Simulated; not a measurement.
# Ti3Nb (Amm2): reference runs

How does Ti3Nb come out in PBEsol? The cell is run as given and disturbed.

All numbers are computed with an electronic-structure code; they aren't measurements. Logs are shortened: lines on timing, memory, paths and dates and some standing lists are left out, and cuts for length are marked.

## (1) Starting point

The structure is orthorhombic, space group Amm2 (No. 38). The conventional cell has a = 9.047 Å, b = 3.212 Å, c = 4.821 Å, α = 90.00°, β = 90.00°, γ = 90.00°. Nb (site symmetry mm2) is surrounded by 6 Ti at 2.80 to 3.12 Å and 6 Nb at 2.90 to 3.21 Å. Ti (site symmetry m) is surrounded by 3 Nb at 2.80 to 3.12 Å and 9 Ti at 2.81 to 3.21 Å. Around Ti (site symmetry mm2) lie 12 Ti at 2.81 to 3.21 Å.

The cell comes from a database or a generator and needn't be the stable form of this composition.

## (2) Single point, PBEsol

File input.yaml:

```yaml
crystal:
  lattice:
    - [9.04698842, 0.0, 0.0]
    - [0.0, 1.60600415, 2.41039641]
    - [0.0, -1.60600415, 2.41039641]
  atoms:
    - { symbol: Nb, position: [0.5, 0.23464405, 0.23464405] }
    - { symbol: Ti, position: [0.751552, 0.79134423, 0.79134423] }
    - { symbol: Ti, position: [0.248448, 0.79134423, 0.79134423] }
    - { symbol: Ti, position: [0.0, 0.18266749, 0.18266749] }
kpoints:
  mp_grid: { grid: [3, 10, 10] }
scf:
  occupations: { method: fermi_dirac, width: 0.05 }
hamiltonian:
  xc: pbesol
  pseudopotentials: { kind: all_electron, lapw: { basis_error: 0.001 } }
output:
  forces: true
  stress: true
  eigenvalues: true
  populations: true
```

Potentials or basis: all-electron LAPW, scalar-relativistic.

Command:

```sh
dft run input.yaml --threads 2 --pin off --max-ram 8192MiB --backend cpu --events-out ev --progress --plain --runs-dir out
```

The program printed:

```text
Warning: RAYON_NUM_THREADS=2 ignored (pool sized by the plan → 2); use --threads N
Nb: projections on atomic orbitals take those of the free atom 1s2 2s2 2p6 3s2 3p6 3d10 4s2 4p6 4d4 5s1, of charge +0.00 (hamiltonian.pseudopotentials.projection_atoms)
Ti: projections on atomic orbitals take those of the free atom 1s2 2s2 2p6 3s2 3p6 3d2 4s2, of charge +0.00 (hamiltonian.pseudopotentials.projection_atoms)
LAPW: plane waves up to 7.808 Å⁻¹, error target 1.0e-3 eV per atom; small_component_spin mean_spin; Ti in spheres of 1.404 Å, 12 of its electrons in bands, Dirac shells []; Nb in spheres of 1.394 Å, 29 of its electrons in bands, Dirac shells [] (how accurate: hamiltonian.pseudopotentials.lapw.basis_error, Limitations)
Engine: dft, x86_64-unknown-linux-gnu
Pseudopotentials: kind: all_electron
Pseudopotential: Nb, LAPW, valence charge 29, lapw/all_electron/scalar/gaussian/Nb, Koelling and Harmon's equation, gaussian nucleus
Pseudopotential: Ti, LAPW, valence charge 12, lapw/all_electron/scalar/gaussian/Ti, Koelling and Harmon's equation, gaussian nucleus
Functional definition: PBEsol
  exchange = pbesol_x
  correlation = pbesol_c
Crystal: 4 atoms, lattice volume = 70.044 Å³
Basis set: ecut = 232.25921914139076 eV, 557 PW (Γ), exchange–correlation at level 2
Bands: 39, of which v1, the nominal top of the filled ones, is band 33 counted from 1 (32 counted from 0)
Symmetry: 4 space group operations
Space group: Amm2 (ITA 38), of the structure as read, at distance tolerance 4.1e-5 Å
k-points: 62 of 300 (time reversal used)
Non-local potential: Nb, projectors of the file, none
Non-local potential: Ti, projectors of the file, none
Initial density: superposition of atomic densities (chi_scale 0.1, normalization cell, long waves kept (reshape's long-wave potential 0.12 eV rms))
Initial wavefunctions: plane waves of lowest kinetic energy (no species holds an atomic orbital)
Functional: x = pbesol(κ = 0.804, μ = 0.12345679012345678), c = pbesol(β = 0.046)
iter 1 solved again at ethr=2.16e-2 eV; its pass at ethr=1.00e-1 eV (dr2=1.41e1 eV) is discarded
SCF iter   1: F=—  HF=-173513.206234 eV  |F-HF|=—  |Δ(HF+E_count)|=         —  Δρ=5.36e-2  dr2=1.41e1  ethr=2.16e-2  ⟨swp⟩=2.0  Hψ=15576  notcnv=0
preconditioner: auto → Kerker (q_TF=auto, 2.695 Å⁻¹)  [metal: Δε(μ)=0.004 eV  Ē_g=3.034 eV  σ=0.050 eV  W_gap=0.02  n_scr=20 (ndim 8)  ℏωp=18.3 eV  f_vac=0.000  D(μ)=6.26/eV (n_scr^D=70)]
SCF iter   2: F=—  HF=-173511.811494 eV  |F-HF|=—  |Δ(HF+E_count)|=    1.39e0  Δρ=2.85e-2  dr2=3.12e0  ethr=2.16e-2  ⟨swp⟩=2.1  Hψ=7424  notcnv=0
SCF iter   3: F=—  HF=-173511.590861 eV  |F-HF|=—  |Δ(HF+E_count)|=   2.21e-1  Δρ=2.43e-2  dr2=1.50e0  ethr=4.79e-3  ⟨swp⟩=2.1  Hψ=7878  notcnv=0
SCF iter   4: F=—  HF=-173511.466083 eV  |F-HF|=—  |Δ(HF+E_count)|=   1.25e-1  Δρ=1.35e-2  dr2=8.52e-1  ethr=2.31e-3  ⟨swp⟩=2.0  Hψ=7757  notcnv=0
iter 5 solved again at ethr=5.99e-5 eV; its pass at ethr=1.31e-3 eV (dr2=3.89e-2 eV) is discarded
SCF iter   5: F=—  HF=-173511.425716 eV  |F-HF|=—  |Δ(HF+E_count)|=         —  Δρ=7.23e-3  dr2=3.89e-2  ethr=5.99e-5  ⟨swp⟩=2.0  Hψ=12471  notcnv=0
the basis was enlarged: its passes take 462.7 KiB over the memory plan, 2 of 2 planned eigensolver slots
SCF iter   6: F=—  HF=-173511.422305 eV  |F-HF|=—  |Δ(HF+E_count)|=   3.41e-3  Δρ=2.75e-3  dr2=8.44e-3  ethr=5.98e-5  ⟨swp⟩=2.0  Hψ=7739  notcnv=0
SCF iter   7: F=—  HF=-173511.422802 eV  |F-HF|=—  |Δ(HF+E_count)|=   4.97e-4  Δρ=1.57e-3  dr2=1.17e-2  ethr=1.30e-5  ⟨swp⟩=2.0  Hψ=7739  notcnv=0
SCF iter   8: F=—  HF=-173511.422279 eV  |F-HF|=—  |Δ(HF+E_count)|=   5.24e-4  Δρ=4.04e-4  dr2=8.74e-4  ethr=1.30e-5  ⟨swp⟩=2.0  Hψ=7593  notcnv=0
SCF iter   9: F=—  HF=-173511.422245 eV  |F-HF|=—  |Δ(HF+E_count)|=   3.40e-5  Δρ=1.27e-4  dr2=3.59e-5  ethr=1.34e-6  ⟨swp⟩=2.0  Hψ=7739  notcnv=0
SCF iter  10: F=—  HF=-173511.422241 eV  |F-HF|=—  |Δ(HF+E_count)|=   3.76e-6  Δρ=2.01e-5  dr2=5.84e-7  ethr=5.53e-8  ⟨swp⟩=2.0  Hψ=7739  notcnv=0
SCF iter  11: F=—  HF=-173511.422241 eV  |F-HF|=—  |Δ(HF+E_count)|=   1.26e-7  Δρ=8.49e-6  dr2=2.53e-7  ethr=8.98e-10  ⟨swp⟩=2.0  Hψ=7740  notcnv=0
SCF iter  12: F=—  HF=-173511.422241 eV  |F-HF|=—  |Δ(HF+E_count)|=   1.11e-9  Δρ=6.69e-6  dr2=2.23e-7  ethr=3.89e-10  ⟨swp⟩=2.0  Hψ=7739  notcnv=0
SCF iter  13: F=-173511.422241 eV  HF=-173511.422241 eV  |F-HF|=9.01e-8  |Δ(HF+E_count)|=   5.70e-9  Δρ=3.07e-6  dr2=6.18e-8  ethr=3.43e-10  ⟨swp⟩=2.0  Hψ=7739  notcnv=0
SCF 1 converged in 13 iterations: F = -173511.422241 eV  dr2 = 6.18e-8
SCF converged after 13 iterations
Free energy (F): -173511.422241 eV
Harris-Foulkes:  -173511.422241 eV  (|F-HF|=9.01e-8)
Internal energy: -173511.366888 eV  (E = F + TS)
E sigma→0 (E₀):  -173511.394564 eV
Entropy (-TS):   -0.055352 eV (-13.838 meV/atom)
Fermi energy:    15.127240 eV
--- Per-component energies (eV) ---
  E_band       = -4232.137083
  E_kinetic    = 177752.149710
  E_xc         = -6546.858831
  E_electrostatic = -344716.657768  (all electrons and nuclei)
  E_smearing   = -0.055352  (= −TS)
  E_closure    = 0.000000  (closes the sum)
  E_atoms      = -173479.069282  (free atoms, spherical and without spin; not in F)
  Σ components = -173511.422241   (vs F -173511.422241, Δ=0.00e0)
  Basis errors (estimates in eV, not in F): energy 1.7e-4 per atom: plane waves 1.2e-4 (6.6e-5 summed), levels above the bands 1.6e-18, relativity 9.2e-9, radial functions 4.6e-5, core shells 2.6e-7; eigenvalues (radial functions only) 9.5e-7; not estimated: angular momenta, meshes, grids; target (lapw.basis_error) 1.0e-3; muffin-tin radii Ti 1.404 Å, Nb 1.394 Å
--- Forces (eV/Å), atoms counted from 1 ---
  atom   1  Nb     0.00000000     0.00000000     0.07340539
  atom   2  Ti    -0.05401416     0.00000000    -0.01658406
  atom   3  Ti     0.05401416     0.00000000    -0.01658406
  atom   4  Ti     0.00000000     0.00000000    -0.04022073
  max |Σ_I F_I| component: 1.65e-5 eV/Å
--- Stress (GPa, compression-positive) ---
       -4.480841       0.000000       0.000000
        0.000000      -4.419125       0.000000
        0.000000       0.000000      -5.234380
  P = ⅓ Tr σ = -4.7114 GPa (-47.114 kbar)
--- Band table (eV; the first three rows and the last of 62) ---
  k-point 0: bands = ["-327.1100", "-327.0982", "-327.0907", "-176.9713", "-176.9611", "-176.9519", "-176.9506", "-176.9425", "-41.2095", "-41.1376", "-41.0934", "-39.0668", "-17.8513", "-17.5356", "-17.3872", "-17.3226", "-17.3059", "-17.2516", "-17.2425", "-17.2308", "-17.2074", "-15.1755", "-14.7349", "-14.5772", "9.1339", "10.9862", "11.2205", "12.2732", "14.4252", "15.2645", "15.2884", "15.3993", "15.6660", "15.8904", "16.0567", "16.1730", "16.6917", "16.7184", "16.8545"]
  k-point 1: bands = ["-327.1100", "-327.0982", "-327.0907", "-176.9713", "-176.9611", "-176.9519", "-176.9506", "-176.9425", "-41.2016", "-41.1322", "-41.0906", "-39.0558", "-17.8340", "-17.5505", "-17.3982", "-17.3811", "-17.2799", "-17.2778", "-17.2652", "-17.2476", "-17.2180", "-15.1661", "-14.7948", "-14.6177", "9.4020", "11.2453", "11.4149", "12.4814", "14.3929", "14.9912", "15.1572", "15.3709", "15.5423", "15.8608", "16.0068", "16.2883", "16.3119", "16.7272", "16.7353"]
  k-point 2: bands = ["-327.1100", "-327.0982", "-327.0907", "-176.9713", "-176.9611", "-176.9519", "-176.9506", "-176.9425", "-41.1802", "-41.1182", "-41.0836", "-39.0270", "-17.7904", "-17.6031", "-17.4802", "-17.4475", "-17.3418", "-17.3128", "-17.2904", "-17.2638", "-17.2268", "-15.1416", "-15.0021", "-14.6674", "10.1474", "11.8530", "11.8776", "13.0136", "14.2658", "14.6683", "14.7089", "15.0652", "15.2198", "15.5356", "15.8519", "15.9198", "16.7702", "16.8837", "16.9181"]
  k-point 61: bands = ["-327.1100", "-327.0982", "-327.0907", "-176.9713", "-176.9611", "-176.9519", "-176.9506", "-176.9425", "-41.0958", "-41.0514", "-41.0320", "-38.8844", "-17.8088", "-17.7818", "-17.6699", "-17.5790", "-17.5698", "-17.4811", "-17.4225", "-17.3863", "-17.3308", "-15.6474", "-15.1088", "-15.0138", "11.8737", "12.2690", "12.7617", "13.1951", "13.2720", "13.8931", "14.4957", "14.6377", "15.2525", "15.4297", "16.8585", "17.4173", "17.5624", "17.8706", "18.3565"]
--- Löwdin populations: 4 sites ---
  site symbol       q [e]
     0     Nb     41.2583
     1     Ti     21.7509
     2     Ti     21.7509
     3     Ti     21.8614
  spilling = 0.003538 (of n_electrons = 107.000000)
```

Wall time 34 s (2 threads of Intel Xeon Platinum 8488C (Sapphire Rapids), shared host); peak memory 0.58 GiB.

Results:

| Property | Result |
| --- | --- |
| Free energy | -173511.4222 eV |
| Pressure | -4.7 GPa |
| Largest force | 0.073 eV/Å |
| Band gap on the k mesh | none (metal or under the smearing width) |

Forces in eV/Å, atoms in the order of the input:
```
Nb   0.000  0.000  0.073
Ti  -0.054  0.000 -0.017
Ti   0.054  0.000 -0.017
Ti   0.000  0.000 -0.040
```

## (3) Single point, PBEsol (atoms moved at random, drawn with an rms of 0.05 Å)

File input.yaml:

```yaml
crystal:
  lattice:
    - [9.04698842, 0.0, 0.0]
    - [0.0, 1.60600415, 2.41039641]
    - [0.0, -1.60600415, 2.41039641]
  atoms:
    - { symbol: Nb, position: [0.50205, 0.219278, 0.24514] }
    - { symbol: Ti, position: [0.751076, 0.796081, 0.782119] }
    - { symbol: Ti, position: [0.248704, 0.791241, 0.782037] }
    - { symbol: Ti, position: [-0.001871, 0.196397, 0.157697] }
kpoints:
  mp_grid: { grid: [3, 10, 10] }
scf:
  occupations: { method: fermi_dirac, width: 0.05 }
hamiltonian:
  xc: pbesol
  pseudopotentials: { kind: all_electron, lapw: { basis_error: 0.001 } }
output:
  forces: true
  stress: true
  eigenvalues: true
  populations: true
```

Potentials or basis: all-electron LAPW, scalar-relativistic.

Command:

```sh
dft run input.yaml --threads 2 --pin off --max-ram 8192MiB --backend cpu --events-out ev --progress --plain --runs-dir out
```

The program printed:

```text
Warning: RAYON_NUM_THREADS=2 ignored (pool sized by the plan → 2); use --threads N
Nb: projections on atomic orbitals take those of the free atom 1s2 2s2 2p6 3s2 3p6 3d10 4s2 4p6 4d4 5s1, of charge +0.00 (hamiltonian.pseudopotentials.projection_atoms)
Ti: projections on atomic orbitals take those of the free atom 1s2 2s2 2p6 3s2 3p6 3d2 4s2, of charge +0.00 (hamiltonian.pseudopotentials.projection_atoms)
LAPW: plane waves up to 7.959 Å⁻¹, error target 1.0e-3 eV per atom; small_component_spin mean_spin; Ti in spheres of 1.375 Å, 12 of its electrons in bands, Dirac shells []; Nb in spheres of 1.369 Å, 29 of its electrons in bands, Dirac shells [] (how accurate: hamiltonian.pseudopotentials.lapw.basis_error, Limitations)
[... 7 set-up lines as earlier in the session ...]
Crystal: 4 atoms, lattice volume = 70.044 Å³
Basis set: ecut = 241.32548960598982 eV, 593 PW (Γ), exchange–correlation at level 2
Bands: 39, of which v1, the nominal top of the filled ones, is band 33 counted from 1 (32 counted from 0)
Symmetry: 1 space group operations
Space group: P1 (ITA 1), of the structure as read, at distance tolerance 4.1e-5 Å
k-points: 152 of 300 (time reversal used)
[... 5 set-up lines as earlier in the session ...]
iter 1 solved again at ethr=2.13e-2 eV; its pass at ethr=1.00e-1 eV (dr2=1.39e1 eV) is discarded
SCF iter   1: F=—  HF=-173513.181522 eV  |F-HF|=—  |Δ(HF+E_count)|=         —  Δρ=5.47e-2  dr2=1.39e1  ethr=2.13e-2  ⟨swp⟩=2.0  Hψ=38196  notcnv=0
preconditioner: auto → Kerker (q_TF=auto, 2.695 Å⁻¹)  [metal: Δε(μ)=0.003 eV  Ē_g=3.034 eV  σ=0.050 eV  W_gap=0.01  n_scr=20 (ndim 8)  ℏωp=18.3 eV  f_vac=0.000  D(μ)=6.30/eV (n_scr^D=70)]
SCF iter   2: F=—  HF=-173511.787546 eV  |F-HF|=—  |Δ(HF+E_count)|=    1.39e0  Δρ=2.85e-2  dr2=2.97e0  ethr=2.13e-2  ⟨swp⟩=2.0  Hψ=18268  notcnv=0
SCF iter   3: F=—  HF=-173511.596509 eV  |F-HF|=—  |Δ(HF+E_count)|=   1.91e-1  Δρ=2.58e-2  dr2=2.01e0  ethr=4.57e-3  ⟨swp⟩=2.1  Hψ=19390  notcnv=0
SCF iter   4: F=—  HF=-173511.454757 eV  |F-HF|=—  |Δ(HF+E_count)|=   1.42e-1  Δρ=1.33e-2  dr2=7.86e-1  ethr=3.09e-3  ⟨swp⟩=2.0  Hψ=18917  notcnv=0
iter 5 solved again at ethr=6.59e-5 eV; its pass at ethr=1.21e-3 eV (dr2=4.28e-2 eV) is discarded
SCF iter   5: F=—  HF=-173511.418807 eV  |F-HF|=—  |Δ(HF+E_count)|=         —  Δρ=7.54e-3  dr2=4.28e-2  ethr=6.59e-5  ⟨swp⟩=2.0  Hψ=30740  notcnv=0
the basis was enlarged: its passes take 479.7 KiB over the memory plan, 2 of 2 planned eigensolver slots
SCF iter   6: F=—  HF=-173511.418074 eV  |F-HF|=—  |Δ(HF+E_count)|=   7.33e-4  Δρ=4.23e-3  dr2=9.32e-2  ethr=6.58e-5  ⟨swp⟩=2.0  Hψ=18993  notcnv=0
SCF iter   7: F=—  HF=-173511.415976 eV  |F-HF|=—  |Δ(HF+E_count)|=   2.10e-3  Δρ=2.55e-3  dr2=1.26e-2  ethr=6.58e-5  ⟨swp⟩=2.0  Hψ=17985  notcnv=0
SCF iter   8: F=—  HF=-173511.415375 eV  |F-HF|=—  |Δ(HF+E_count)|=   6.01e-4  Δρ=1.20e-3  dr2=6.46e-3  ethr=1.94e-5  ⟨swp⟩=2.0  Hψ=18968  notcnv=0
SCF iter   9: F=—  HF=-173511.415175 eV  |F-HF|=—  |Δ(HF+E_count)|=   2.00e-4  Δρ=3.50e-4  dr2=2.37e-4  ethr=9.93e-6  ⟨swp⟩=2.0  Hψ=18783  notcnv=0
SCF iter  10: F=—  HF=-173511.415170 eV  |F-HF|=—  |Δ(HF+E_count)|=   5.57e-6  Δρ=1.70e-4  dr2=8.20e-5  ethr=3.65e-7  ⟨swp⟩=2.0  Hψ=18990  notcnv=0
SCF iter  11: F=—  HF=-173511.415166 eV  |F-HF|=—  |Δ(HF+E_count)|=   4.13e-6  Δρ=4.84e-5  dr2=9.35e-6  ethr=1.26e-7  ⟨swp⟩=2.0  Hψ=18990  notcnv=0
SCF iter  12: F=—  HF=-173511.415165 eV  |F-HF|=—  |Δ(HF+E_count)|=   9.05e-7  Δρ=1.56e-5  dr2=9.42e-7  ethr=1.44e-8  ⟨swp⟩=2.0  Hψ=18990  notcnv=0
SCF iter  13: F=—  HF=-173511.415165 eV  |F-HF|=—  |Δ(HF+E_count)|=   4.35e-8  Δρ=7.55e-6  dr2=1.78e-7  ethr=1.45e-9  ⟨swp⟩=2.0  Hψ=18990  notcnv=0
SCF iter  14: F=—  HF=-173511.415165 eV  |F-HF|=—  |Δ(HF+E_count)|=   2.32e-8  Δρ=4.42e-6  dr2=1.14e-7  ethr=2.74e-10  ⟨swp⟩=2.0  Hψ=18990  notcnv=0
SCF iter  15: F=-173511.415165 eV  HF=-173511.415165 eV  |F-HF|=2.40e-8  |Δ(HF+E_count)|=   5.33e-9  Δρ=2.00e-6  dr2=1.91e-8  ethr=1.75e-10  ⟨swp⟩=2.0  Hψ=18990  notcnv=0
SCF 1 converged in 15 iterations: F = -173511.415165 eV  dr2 = 1.91e-8
SCF converged after 15 iterations
Free energy (F): -173511.415165 eV
Harris-Foulkes:  -173511.415165 eV  (|F-HF|=2.40e-8)
Internal energy: -173511.359653 eV  (E = F + TS)
E sigma→0 (E₀):  -173511.387409 eV
Entropy (-TS):   -0.055512 eV (-13.878 meV/atom)
Fermi energy:    15.126777 eV
--- Per-component energies (eV) ---
  E_band       = -4232.039831
  E_kinetic    = 177752.176871
  E_xc         = -6546.886319
  E_electrostatic = -344716.650204  (all electrons and nuclei)
  E_smearing   = -0.055512  (= −TS)
  E_closure    = 0.000000  (closes the sum)
  E_atoms      = -173479.069282  (free atoms, spherical and without spin; not in F)
  Σ components = -173511.415165   (vs F -173511.415165, Δ=0.00e0)
  Basis errors (estimates in eV, not in F): energy 1.7e-4 per atom: plane waves 1.4e-4 (7.4e-5 summed), levels above the bands 1.2e-18, relativity 4.2e-9, radial functions 3.4e-5, core shells 4.4e-7; eigenvalues (radial functions only) 5.4e-7; not estimated: angular momenta, meshes, grids; target (lapw.basis_error) 1.0e-3; muffin-tin radii Ti 1.375 Å, Nb 1.369 Å
--- Forces (eV/Å), atoms counted from 1 ---
  atom   1  Nb    -0.10769545     0.14466694     0.07024314
  atom   2  Ti    -0.02076417    -0.03916006    -0.03464146
  atom   3  Ti     0.04641585    -0.02000565    -0.01629265
  atom   4  Ti     0.08206273    -0.08550127    -0.01931221
  max |Σ_I F_I| component: 1.90e-5 eV/Å
--- Stress (GPa, compression-positive) ---
       -4.383260       0.012009       0.040917
        0.012009      -4.530627      -0.093263
        0.040917      -0.093263      -5.103248
  P = ⅓ Tr σ = -4.6724 GPa (-46.724 kbar)
--- Band table (eV; the first three rows and the last of 152) ---
  k-point 0: bands = ["-327.1031", "-327.0917", "-327.0844", "-176.9645", "-176.9543", "-176.9454", "-176.9440", "-176.9361", "-41.2138", "-41.1424", "-41.0876", "-39.0616", "-17.8533", "-17.5367", "-17.3893", "-17.3258", "-17.3082", "-17.2597", "-17.2426", "-17.2323", "-17.2001", "-15.1697", "-14.7305", "-14.5725", "9.1350", "10.9868", "11.2209", "12.2730", "14.4236", "15.2306", "15.3192", "15.3968", "15.6285", "15.9267", "16.0481", "16.1700", "16.6891", "16.7217", "16.8619"]
  k-point 1: bands = ["-327.1031", "-327.0917", "-327.0844", "-176.9645", "-176.9543", "-176.9454", "-176.9440", "-176.9361", "-41.2061", "-41.1374", "-41.0842", "-39.0507", "-17.8365", "-17.5510", "-17.4011", "-17.3815", "-17.2889", "-17.2802", "-17.2681", "-17.2479", "-17.2104", "-15.1603", "-14.7905", "-14.6129", "9.4031", "11.2462", "11.4151", "12.4812", "14.3903", "14.9829", "15.1499", "15.3692", "15.5319", "15.8793", "16.0252", "16.2896", "16.2985", "16.7209", "16.7349"]
  k-point 2: bands = ["-327.1031", "-327.0917", "-327.0844", "-176.9645", "-176.9543", "-176.9454", "-176.9440", "-176.9361", "-41.1854", "-41.1244", "-41.0755", "-39.0218", "-17.7940", "-17.6023", "-17.4818", "-17.4479", "-17.3484", "-17.3189", "-17.2905", "-17.2656", "-17.2204", "-15.1361", "-14.9977", "-14.6625", "10.1484", "11.8538", "11.8775", "13.0155", "14.2603", "14.6503", "14.7046", "15.0728", "15.2270", "15.5343", "15.8585", "15.9383", "16.7631", "16.8728", "16.9177"]
  k-point 151: bands = ["-327.1031", "-327.0917", "-327.0844", "-176.9645", "-176.9543", "-176.9454", "-176.9440", "-176.9361", "-41.2030", "-41.1358", "-41.0802", "-39.0445", "-17.8202", "-17.5757", "-17.4069", "-17.3305", "-17.3215", "-17.3029", "-17.2625", "-17.2532", "-17.2406", "-15.1550", "-14.7675", "-14.6810", "9.7147", "10.4176", "12.0644", "12.6327", "14.7427", "15.1124", "15.2887", "15.4801", "15.6748", "15.8052", "15.9638", "16.0897", "16.3257", "16.4370", "16.7909"]
--- Löwdin populations: 4 sites ---
  site symbol       q [e]
     0     Nb     41.2590
     1     Ti     21.7543
     2     Ti     21.7478
     3     Ti     21.8610
  spilling = 0.003531 (of n_electrons = 107.000000)
```

populations.tsv:

```text
# site	symbol	l	j	q
# orbitals = lowdin
# n_electrons = 107.000000
# spilling = 0.003531
# projection_atom_Nb: 1s2 2s2 2p6 3s2 3p6 3d10 4s2 4p6 4d4 5s1
# projection_atom_Ti: 1s2 2s2 2p6 3s2 3p6 3d2 4s2
0	Nb	0_1S	-	1.999996
0	Nb	0_2S	-	1.999816
0	Nb	0_3S	-	1.996699
0	Nb	0_4S	-	1.941205
0	Nb	0_5S	-	0.813915
0	Nb	1_2P	-	5.999999
0	Nb	1_3P	-	5.999875
0	Nb	1_4P	-	5.975898
0	Nb	2_3D	-	9.999973
0	Nb	2_4D	-	4.531671
1	Ti	0_1S	-	1.999973
1	Ti	0_2S	-	1.998408
1	Ti	0_3S	-	1.960327
1	Ti	0_4S	-	0.826897
1	Ti	1_2P	-	5.999974
1	Ti	1_3P	-	5.988055
1	Ti	2_3D	-	2.980692
2	Ti	0_1S	-	1.999974
2	Ti	0_2S	-	1.998472
2	Ti	0_3S	-	1.961780
2	Ti	0_4S	-	0.830708
2	Ti	1_2P	-	5.999975
2	Ti	1_3P	-	5.988785
2	Ti	2_3D	-	2.968080
3	Ti	0_1S	-	1.999976
3	Ti	0_2S	-	1.998609
3	Ti	0_3S	-	1.964750
3	Ti	0_4S	-	0.899061
3	Ti	1_2P	-	5.999976
3	Ti	1_3P	-	5.989158
3	Ti	2_3D	-	3.009462
```

It took 1.8 min on 2 threads of Intel Xeon Platinum 8488C (Sapphire Rapids), shared host; peak memory 0.91 GiB.

Results:

```yaml
Free_energy: -173511.4152 eV
Pressure: -4.7 GPa
Largest_force: 0.194 eV/Å
Band_gap_on_the_k_mesh: none (metal or under the smearing width)
```

Forces in eV/Å, atoms in the order of the input:
```
Nb  -0.108  0.145  0.070
Ti  -0.021 -0.039 -0.035
Ti   0.046 -0.020 -0.016
Ti   0.082 -0.086 -0.019
```

Levels at points of the mesh, in eV from the Fermi level:
```
             k point  band 29  band 30  band 31  band 32  band 33  band 34  band 35  band 36  band 37  band 38
  (0.00, 0.00, 0.00)    -0.70     0.10     0.19     0.27     0.50     0.80     0.92     1.04     1.56     1.59
 (0.00, 0.00, -0.50)    -1.35    -1.01    -0.71    -0.65     0.11     0.83     1.31     1.32     1.65     2.42
 (0.00, -0.50, 0.00)    -1.35    -1.03    -0.68    -0.64     0.13     0.79     1.25     1.35     1.64     2.44
(0.00, -0.50, -0.50)    -1.93    -0.93    -0.84    -0.63     0.60     1.18     1.27     1.66     1.87     2.65
```
